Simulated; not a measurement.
Runs of the program on PtSe2 (Sudovikovite). It takes space group P-3m1 (No. 164, trigonal). The conventional cell has a = 3.724 Å, b = 3.724 Å, c = 5.062 Å, α = 90.00°, β = 90.00°, γ = 120.00°. Pt (site symmetry -3m) is surrounded by 6 Se at 2.49 Å. Se (site symmetry 3m) is surrounded by 3 Pt at 2.49 Å.

| task | level | cell | points for each segment of the path | gap on the mesh (eV) | pressure (GPa) | relaxed volume (Å³/atom) | largest force (eV/Å) |
| --- | --- | --- | --- | --- | --- | --- | --- |
| relaxation of cell and atoms | HSE06 | relaxed | - | 2.01 | 0.0 | (b) | - |
| relaxation of cell and atoms | PBE0 | relaxed | - | (a) | 0.0 | 26.49 | - |
| single point | PBE0 | as given | - | 0.47 | 2.8 | - | 0.05 |
| band structure | HSE06 | as given | 4 | none | 2.8 | - | (c) |

Alike in all rows: potentials or basis built-in PAW; no spin polarisation; k mesh 6 × 6 × 4; cutoff (eV) 420; smearing fermi-dirac 0.05 eV.

Task: Fill in the values left out.

Result: (a) 2.71; (b) 26.25; (c) 0.10.

Caveats: spin-orbit coupling is left out, which moves the levels of the heavy elements; the PAW data sets come from PBE, with cores solved anew for the run's functional, which leaves a small shift of forces and pressure; the volume moved by over 15 % (some runs); the plane-wave basis is chosen anew once the cell has moved, so the energies of steps on either side of that aren't comparable (some runs); this functional lacks dispersion, which binds the layers, so the pressure and a relaxed spacing across them are unreliable, and here the layers came unbound (some runs); the thresholds are loose for stress (some runs).

A k mesh can miss the band edges, and the runs leave out spin-orbit coupling on Pt, Se.

A gap of «none» marks a metal or a gap under the smearing width.

Wall-clock times with 3 atoms in the input: PBE0 single point, 49 s; HSE06 band structure, 1.7 min; HSE06 cell relaxation, 6.2 min; PBE0 cell relaxation, 8.3 min. They ran on one NVIDIA H100 GPU, with 2 threads of AMD EPYC 7R13 (Zen 3). The times give a sense of scale, and aren't a controlled comparison. The hosts were shared with other jobs. The program was a development build.
